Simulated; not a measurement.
## Coordination and ¹⁷O quadrupole coupling in Ba₄NaBi₃O₁₂

Cell: a Materials Project structure (computed, not necessarily an observed phase).

```cif
data_Ba4NaBi3O12
_symmetry_space_group_name_H-M 'Im-3m'
_symmetry_Int_Tables_number 229
_cell_length_a 8.6993
_cell_length_b 8.6993
_cell_length_c 8.6993
_cell_angle_alpha 90.000
_cell_angle_beta 90.000
_cell_angle_gamma 90.000
loop_
_atom_site_label
_atom_site_type_symbol
_atom_site_symmetry_multiplicity
_atom_site_Wyckoff_symbol
_atom_site_fract_x
_atom_site_fract_y
_atom_site_fract_z
Na Na 2 a 0.0000 0.0000 0.0000
Ba Ba 8 c 0.2500 0.7500 0.2500
Bi Bi 6 b 0.0000 0.5000 0.0000
O9 O 12 e 0.0000 0.0000 0.7349
O10 O 12 d 0.5000 0.2500 0.0000
```

One atom of each set is listed; the run and its k-mesh use a cell of 20 atoms with edges of 7.53, 7.53, 7.53 Å.

The numbers come from a DFT calculation (PBE, plane waves and PAW, with spin–orbit coupling, 420 eV cutoff, Γ-centred 4×4×4 k-points, Fermi–Dirac smearing 0.02 eV).

Q(¹⁷O) = -25.58 mb.

Problem. Rank these O sites by |C_Q|, smallest first.
A. O10: 2 Bi at 2.17 Å, angle 180°; also 4 Ba at 3.08 Å
B. O9: 1 Bi at 2.04 Å, 1 Na at 2.31 Å, angle 180°; also 4 Ba at 3.08 Å

Solution. A (7.67 MHz, η = 0.00), B (9.10 MHz, η = 0.00).

An axis of threefold or higher order runs through O10 and O9, so V_zz lies along it and η is zero.

The largest force is 0.3 eV/Å, so the atoms aren't at the calculated equilibrium and relaxing them would move these values. With a gap of 0.4 eV on this mesh, the gradients can still move by some per cent as the k-mesh gets denser.

Run time: the run behind this (20 atoms in its input) took 4.6 min of wall time on one thread of Intel Xeon Platinum 8175M (Skylake/Cascade Lake), with a peak memory of 2.1 GiB. Command: `dft run input.yaml --threads 1 --pin off --max-ram 2560MiB --backend cpu --events-out ev --progress --plain --runs-dir out`. The host was shared, so the time is rough. The program was a development build.
